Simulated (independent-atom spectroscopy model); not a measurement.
Simulated without chemical shifts from Dirac-Slater cross sections, dipole angular factors and TPP-2M paths; analyser transmission is flat. The TPP-2M gap parameter is set to 0, which shortens the paths if the solid is an insulator. At this photon energy non-dipole terms are ignored and TPP-2M is extrapolated. Listed are full shells bound by more than 14 eV, with kinetic energy above 150 eV and area above 1 % of the strongest (a doublet is listed only if both partners pass the cuts on binding and kinetic energy, and then whole if its stronger partner passes 1 %); Auger lines and the 2s levels of N, O and F are left out, and shallow levels are bands in real solids. Conditions: photon energy 2984.3 eV, 54.7° between source and analyser; density 3.169 g/cm³.

Q: Which composition gives this spectrum?

```csv
binding energy (eV),relative intensity
20.1,3.2
21.6,1.7
38.9,2.5
72.6,1.5
99.2,1.6
99.8,0.82
117.8,4.2
134.2,8.5
136.0,5.9
149.7,5.5
270.0,25.8
280.3,13.7
358.7,15.1
1559.0,43.1
1839.0,46.6
1940.0,100.0
2007.0,50.6
2216.0,29.6
```

In this model the signal per atom, relative to the largest, is 1.00 for the peak at 1940.0, 0.431 for the peak at 1559.0, 0.466 for the peak at 1839.0.

A. Sr₂Al₂Si
B. SrAl₂Si₂
C. Sr₃Al₂Si₂
D. SrAlSi

A: D. Assignments: 20.1 Sr 4p3/2, 21.6 Sr 4p1/2, 38.9 Sr 4s, 72.6 Al 2p, 99.2 Si 2p3/2, 99.8 Si 2p1/2, 117.8 Al 2s, 134.2 Sr 3d5/2, 136.0 Sr 3d3/2, 149.7 Si 2s, 270.0 Sr 3p3/2, 280.3 Sr 3p1/2, 358.7 Sr 3s, 1559.0 Al 1s, 1839.0 Si 1s, 1940.0 Sr 2p3/2, 2007.0 Sr 2p1/2, 2216.0 Sr 2s. Intensity over signal per atom gives Sr 100.0/1.00 ≈ 100, Al 43.1/0.431 ≈ 100, Si 46.6/0.466 ≈ 100, in the ratio 1 : 1 : 1.
